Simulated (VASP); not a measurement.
Write the native input for VASP 6.6.1 that does the following.

| Quantity | Value |
| --- | --- |
| Task | single point |
| Functional | PBE |
| Potentials or basis | VASP PAW PBE potentials, release 64 (K_sv, Sn_d, Hg, Te) |
| Cutoff | 520 eV |
| k mesh | 4 × 4 × 4 |
| Occupations | gaussian, width 0.1 eV |
| Spin | no spin polarisation |
| Dipole correction | no |
| Further INCAR settings | ALGO = Fast; EDIFF = 1e-06; NBANDS = 44 |

The structure of K2SnHgTe4 lies in POSCAR:

```
K2SnHgTe4
1.0
   -4.3935290000      4.3935290000      3.7358380000
    4.3935290000     -4.3935290000      3.7358380000
    4.3935290000      4.3935290000     -3.7358380000
K Sn Hg Te
2 1 1 4
Direct
    0.5000000000      0.0000000000      0.5000000000
    0.0000000000      0.5000000000      0.5000000000
    0.0000000000      0.0000000000      0.0000000000
    0.5000000000      0.5000000000      0.0000000000
    0.5868070000      0.9375550000      0.0000000000
    0.9375550000      0.5868070000      0.0000000000
    0.0624450000      0.0624450000      0.6492520000
    0.4131930000      0.4131930000      0.3507480000
```

The cell comes from a database or a generator and needn't be the stable form of this composition.

The input as run:

INCAR

```
ALGO     = Fast           # electronic algorithm
EDIFF    = 1E-6           # SCF threshold, eV
ENCUT    = 520            # plane-wave cutoff, eV
GGA      = PE             # functional
ISIF     = 2              # what is computed and relaxed
ISMEAR   = 0              # smearing method
LASPH    = True           # aspherical terms in the spheres
LCHARG   = False          # write CHGCAR
LREAL    = False          # projectors in reciprocal space
LWAVE    = False          # write WAVECAR
NBANDS   = 44             # bands
NELM     = 100            # most SCF steps
PREC     = Accurate       # precision mode
SIGMA    = 0.1            # smearing width, eV
```

KPOINTS

```
k-points
0
Gamma
  4 4 4
```

Potentials or basis: VASP PAW PBE potentials, release 64 (K_sv, Sn_d, Hg, Te).

The run is started by

```sh
$ cat potpaw_PBE.64/K_sv/POTCAR potpaw_PBE.64/Sn_d/POTCAR potpaw_PBE.64/Hg/POTCAR potpaw_PBE.64/Te/POTCAR > POTCAR
$ mpirun -np 1 vasp_std > vasp.out
```

Results of the run:

- Pressure: 0.1 GPa
- Largest force: 0.014 eV/Å
- Band gap on the k mesh: 0.48 eV, indirect (least direct gap 0.70 eV)

Caveat: spin-orbit coupling is left out, which moves the levels of the heavy elements.

Run time: 7.5 min on 1 thread of Intel(R) Xeon(R) Platinum 8488C (Sapphire Rapids) (shared host), peak memory 0.49 GiB.
